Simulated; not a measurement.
A run of the program is set up as follows.

input.yaml

```yaml
crystal:
  lattice:
    - [0.0, 2.179, 2.179]
    - [2.179, 0.0, 2.179]
    - [2.179, 2.179, 0.0]
  atoms:
    - { symbol: Si, position: [0.007618, 0.010571, -0.011282] }
    - { symbol: C, position: [0.742657, 0.747571, 0.749375] }
hamiltonian:
  xc: rpbe
  pseudopotentials: { kind: paw, source: dft }
  dispersion: d4
kpoints:
  mp_grid: { grid: [12, 12, 12] }
scf:
  occupations: { method: fermi_dirac, width: 0.1 }
output:
  forces: true
  stress: true
relax:
  f_tol: 0.005
  max_steps: 40
  max_displacement: 0.3
```

Potentials or basis: built-in PAW earlier set.

Command:

```sh
$ dft run input.yaml --threads 1 --pin off --max-ram 2560MiB --backend cpu --events-out ev --progress --plain --runs-dir out
```

Question: Predict the energy gained by relaxing.

Answer: 17.9 meV/atom.

Question: Predict the band gap on the k mesh.

Answer: 1.36 eV.

The path:
| step | energy change (eV) | largest force (eV/Å) |
| --- | --- | --- |
| 1 | 0.0000 | 1.1491 |
| 2 | -0.0212 | 0.7361 |
| 3 | -0.0357 | 0.0049 |
| 4 | -0.0357 | 0.0039 |

Caveat: the PAW data sets come from PBE, with cores solved anew for the run's functional, which leaves a small shift of forces and pressure. A k mesh can miss the band edges.

The RPBE+D4 relaxation behind this (2 atoms in its input) took 64 s on one thread of AMD EPYC 7B13 (Zen 3), with a peak memory of 0.95 GiB. The host was shared with other jobs. The program was a development build.
